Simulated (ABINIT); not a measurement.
Crystal: TaSe2.

```
Ta Se
1.0
     3.50985    0.00000    0.00000
    -1.75492    3.03962    0.00000
     0.00000    0.00000    6.59960
Ta Se
1 2
Direct
  0.00000 0.00000 0.00000
  0.33333 0.66667 0.24661
  0.66667 0.33333 0.75339
```

The cell is a database's computed one.

Base run:

| Property | Result |
| --- | --- |
| Program | ABINIT 10.8.3 (patched build) |
| Functional | BP86 |
| Potentials or basis | JTH PAW PBE v2.0 |
| Cutoff | 517 eV |
| k mesh | 9 × 9 × 4 |
| Occupations | fermi-dirac, width 0.05 eV |
| Spin | no spin polarisation |

Its results: band gap on the k mesh none (metal or under the smearing width); pressure 1.8 GPa; largest force 0.293 eV/Å.

Problem. The run is repeated on the same cell with these changes: functional from BP86 to SOGGA. What comes out?

Solution. Band gap on the k mesh none (metal or under the smearing width); pressure -3.6 GPa; largest force 0.006 eV/Å.

Caveats: the PAW data sets were made with another functional, which shifts forces and pressure a little; spin-orbit coupling is left out, which moves the levels of the heavy elements.

Wall times with 3 atoms in the input: BP86 band structure, 2.2 min; SOGGA band structure, 2.4 min. They ran on one thread of Intel Xeon at 2.7 GHz. Launch command: `abinit run.abi > log 2>&1`. The times give a sense of scale, and aren't a controlled comparison. The hosts were shared with other jobs.
